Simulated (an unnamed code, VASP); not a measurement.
**MgSe: VASP beside the unnamed code**

Contents of INCAR:

```
SYSTEM = MgSe
ALGO = Normal
EDIFF = 1E-7
ENCUT = 520
GGA = PE
ISIF = 2
ISMEAR = -1
LASPH = .True.
LCHARG = .False.
LREAL = .False.
LWAVE = .False.
NBANDS = 11
NELM = 100
PREC = Accurate
SIGMA = 0.02
```

KPOINTS

```
k-points
0
Gamma
  8 8 8
  0 0 0
```

Contents of POSCAR:

```
MgSe
1.0
    0.0000000000      2.7255000000      2.7255000000
    2.7255000000      0.0000000000      2.7255000000
    2.7255000000      2.7255000000      0.0000000000
Mg Se
1 1
Direct
    0.0000000000      0.0000000000      0.0000000000
    0.5000000000      0.5000000000      0.5000000000
```

Input for the unnamed code:

```yaml
crystal:
  lattice:
    - [0.0, 2.7255, 2.7255]
    - [2.7255, 0.0, 2.7255]
    - [2.7255, 2.7255, 0.0]
  atoms:
    - { symbol: Mg, position: [0.0, 0.0, 0.0] }
    - { symbol: Se, position: [0.5, 0.5, 0.5] }
kpoints:
  mp_grid: { grid: [8, 8, 8] }
scf:
  occupations: { method: fermi_dirac, width: 0.02 }
hamiltonian:
  xc: pbe
  pseudopotentials: { kind: all_electron, lapw: { basis_error: 0.001 } }
output:
  forces: true
  stress: true
  eigenvalues: true
basis:
  ecutwfc: 320
```

Alike in both runs: task single point; functional PBE; k mesh 8 × 8 × 8; occupations fermi-dirac, width 0.02 eV; no spin polarisation.

```csv
,VASP,unnamed code
version,VASP 6.6.1,unnamed code
potentials or method,"VASP PAW PBE potentials, release 64 (Mg, Se)","all-electron LAPW, scalar-relativistic"
plane-wave cutoff (eV),520,see its input
```

The unnamed code gave:

- gap on the k mesh at the Fermi level (eV): 1.82
- pressure (GPa): 2.0

Q: Which values does VASP return?

A: gap on the k mesh at the Fermi level (eV): 1.80; pressure (GPa): 1.9.

The unnamed code ran all-electron here, so the differences hold the error of VASP's frozen core and of both bases.

A k mesh can miss the band edges.
